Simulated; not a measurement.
## Varying the input for YHg

All trials start from this input:

```yaml
crystal:
  lattice:
    - [3.682, 0.0, 0.0]
    - [0.0, 3.682, 0.0]
    - [0.0, 0.0, 3.682]
  atoms:
    - { symbol: "Y", position: [0.5, 0.5, 0.5] }
    - { symbol: Hg, position: [0.0, 0.0, 0.0] }
basis:
  ecutwfc: 420
kpoints:
  mp_grid: { grid: [4, 4, 4] }
hamiltonian:
  xc: pbe
scf:
  occupations: { method: gaussian, width: 0.1 }
output:
  forces: true
  stress: true
  eigenvalues: true
```

Command:

```bash
dft run input.yaml --threads 1 --pin off --max-ram 1331MiB --backend cpu --events-out ev --progress --plain --runs-dir out
```

The run converges in 6 SCF iterations on 10 irreducible k-points: pressure 2.20 GPa, no gap.

These settings were drawn at random to show what each does; none of the numbers is a converged property of the crystal. Each trial's input is given as a difference from the reference's; energies are extrapolated to zero smearing where there is one, and pressure is positive in compression. Charged cells sit in a uniform background, and their pressures hang on that convention.

Trial 1:

```diff
+total_charge: 0.1
 basis:
-  ecutwfc: 420
+  ecutrho_ratio: 8
 kpoints:
-  mp_grid: { grid: [4, 4, 4] }
+  mp_grid: { kspacing: 0.72 }
 hamiltonian:
-  xc: pbe
+  xc: tpss
 scf:
-  occupations: { method: gaussian, width: 0.1 }
+  occupations: { method: methfessel_paxton, width: 0.041 }
+  n_extra_bands: 2
+  mixing: { algorithm: anderson, ndim: 3, preconditioner: none, q_tf: 0.73 }
+  max_iter: 20
 output:
+  populations: true
```

The program refuses the input:

```text
Error: YAML parse error: error: line 15 column 7: hamiltonian.xc: unknown variant `tpss`, expected one of `lda`, `lda-pw`, `pw92`, `pbe`, `pbesol`, `rpbe`, `revpbe`, `blyp`, `pbe0`, `revpbe0`, `b3lyp`, `b3lyp5`, `hse06`, `wpbeh`, `hiss`, `lc_wpbe`, `cam_b3lyp`, `hf`, `r2scan` …
```

Next try, with these keys changed back:

```diff
 hamiltonian:
-  xc: tpss
+  xc: pbe
```

The program refuses the input:

```text
Error: inconsistent input (scf.mixing.q_tf, scf.mixing.preconditioner): is only consumed by preconditioner: auto | kerker | kerker_dos | resta | local_kerker
```

Next try, with these keys changed back:

```diff
 scf:
-  mixing: { algorithm: anderson, ndim: 3, preconditioner: none, q_tf: 0.73 }
```

The run converges in 6 SCF iterations on 4 irreducible k-points: pressure 3.06 GPa (with the neutralising background of the charged cell), no gap.

Trial 2:

```diff
+total_charge: 0.1
 basis:
-  ecutwfc: 420
+  ecutwfc: 40
 scf:
+  max_iter: 30
+  convergence: { dr2_threshold: "1e-8 eV" }
 output:
+  optics: { e_range: [0, 10], sigma: 0.2 }
```

The run converges in 10 SCF iterations on 10 irreducible k-points: pressure -3174 GPa (with the neutralising background of the charged cell) (unreliable at so low a cutoff), no gap. It warns that the cutoff lies under the recommended one, 420 eV for these potentials; that optics were asked on partly filled bands; that the SCF threshold is loose for the stress.

Trial 3:

```diff
 basis:
-  ecutwfc: 420
+  ecutwfc: "25 Ry"
 kpoints:
-  mp_grid: { grid: [4, 4, 4] }
+  mp_grid: { grid: [2, 2, 2] }
 hamiltonian:
+  hubbard: { sites: [{ species: "Y", l: d, u_eff: 4.5 }] }
+  dispersion: d4
 scf:
-  occupations: { method: gaussian, width: 0.1 }
+  occupations: { method: fermi_dirac }
+  mixing: { beta: 0.74, ndim: 2, preconditioner: ldos }
+  initial_density: { chi_scale: 0, normalization: atom }
+  max_iter: 57
```

The run converges in 9 SCF iterations on 4 irreducible k-points: pressure 5.96 GPa, no gap. It warns that the cutoff lies under the recommended one, 420 eV for these potentials; that the count of filled bands differs between k-points. Under a U the state reached may not be the lowest.

Trial 4 (strained):

```diff
 crystal:
   lattice:
-    - [3.682, 0.0, 0.0]
-    - [0.0, 3.682, 0.0]
-    - [0.0, 0.0, 3.682]
+    - [3.6329026404, -0.0282315021, -0.0107056618]
+    - [-0.0282315021, 3.6923985574, -0.0003093349]
+    - [-0.0107056618, -0.0003093349, 3.6564519003]
 kpoints:
-  mp_grid: { grid: [4, 4, 4] }
+  mp_grid: { grid: [1, 5, 2] }
 scf:
-  occupations: { method: gaussian, width: 0.1 }
+  occupations: { method: fermi_dirac, width: 0.097 }
 output:
-  forces: true
+  forces: false
```

The run converges in 8 SCF iterations on 6 irreducible k-points: energy 551 meV per atom below the reference, pressure 4.93 GPa, no gap.

Trial 5:

```diff
 basis:
+  ecutrho_ratio: 8
 kpoints:
-  mp_grid: { grid: [4, 4, 4] }
+  mp_grid: { grid: [2, 2, 2] }
+  band_path: { path: [VBM, CBM], npoints: 5 }
 scf:
+  eigensolver: { real_solve: false }
+  max_iter: 82
+magnetization:
+  spin_polarized: true
+  initial_magnetization: 3.0
+  spin_locking: { lock_magnetization: hard }
```

The run converges in 10 SCF iterations on 4 irreducible k-points: energy 776 meV per atom above the reference, pressure 7.61 GPa, no gap, cell moment 3.00 μB. It warns that an atom started with the most moment that its open shells hold, not with the one typed; that the SCF threshold is loose for the stress.

Trial 6:

```diff
 basis:
-  ecutwfc: 420
+  ecutwfc: "12 Ha"
+  ecutrho_ratio: 6
 hamiltonian:
-  xc: pbe
+  xc: revpbe
 scf:
-  occupations: { method: gaussian, width: 0.1 }
+  occupations: { method: cold, width: "0.02 Ry" }
+  lower_state_search: "off"
```

The run converges in 5 SCF iterations on 10 irreducible k-points: pressure 3.74 GPa, no gap. It warns that the cutoff lies under the recommended one, 420 eV for these potentials.

Wall time of the runs with 2 atoms in the input, where recorded: revPBE single point, 1.8 s; PBE single point (5 runs), 1.7 to 20 s each; PBE+D4+U single point, 2.9 s. They ran on one thread (processor not recorded). Each time covers all that its run computed. The program was a development build.
